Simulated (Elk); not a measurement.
## NbRh: Kohn–Sham core eigenvalues

```
Nb Rh
1.0
     2.85667    0.00000    0.00000
     0.00000    2.85667    0.00000
     0.00000    0.00000    3.88037
Nb Rh
1 1
Cartesian
  0.0000 0.0000 0.0000
  1.4283 1.4283 1.9402
```

Atoms are numbered in the order listed.

The cell is the one relaxed in the Materials Project (mp-1963), not relaxed further here; entries there can be hypothetical.

All numbers below come from DFT, PBE, all-electron APW+lo, Dirac cores, scalar-relativistic bands (Elk 11.2.3 with local patches).

Settings: a Γ-centred 11×11×9 k mesh, Fermi–Dirac smearing of 0.0272 eV, R·Kmax = 8 on the mean sphere radius, lmax = 10, no spin polarisation; no run of a second program bears this one out, and levels, gaps and moments can depend on Elk's basis and start.

Levels are Kohn–Sham eigenvalues in eV below the Fermi level. Cores are solved by the Dirac equation on point nuclei, without Breit or QED terms; the bands are scalar-relativistic. These are initial-state values: measured binding energies are usually larger (except deep s levels of the heaviest atoms), while splittings and shifts carry over better.

Nb1 (sphere radius 2.44 bohr, 38.80 e inside): 1s 18796.5, 2s 2625.9, 2p1/2 2409.4, 2p3/2 2313.7, 3s 435.29, 3p1/2 353.82, 3p3/2 338.30, 3d3/2 194.50, 3d5/2 191.61

Problem. List the core levels of Rh2.

Solution. 1s 23022.9, 2s 3333.9, 2p1/2 3086.4, 2p3/2 2941.8, 3s 592.67, 3p1/2 495.83, 3p3/2 470.94, 3d3/2 299.56, 3d5/2 294.65.

Problem. What are the spin–orbit splittings of the core shells of Nb1?

Solution. 2p 95.7 eV, 3p 15.5 eV, 3d 2.9 eV.

Shifts from these values (positive: deeper below the Fermi level) under changes of the run:

```csv
change,Nb1 1s (eV),Nb1 3d5/2 (eV),Rh2 1s (eV),Rh2 3d5/2 (eV)
volume scaled by 1.05,+0.18,+0.17,-0.04,-0.06
functional LDA,?,?,-30.03,+0.16
```

Problem. Fill in "Nb1 1s (eV)" for the row "functional LDA".

Solution. -26.92.

Problem. What belongs in the row "functional LDA", column "Nb1 3d5/2 (eV)"?

Solution. +0.09.

Timing: 3 timed runs behind this (inputs of 2 atoms) took 45 to 65 s of wall time each, on one thread (processor not recorded). Launch command of the longest: `OMP_NUM_THREADS=1 elk`.
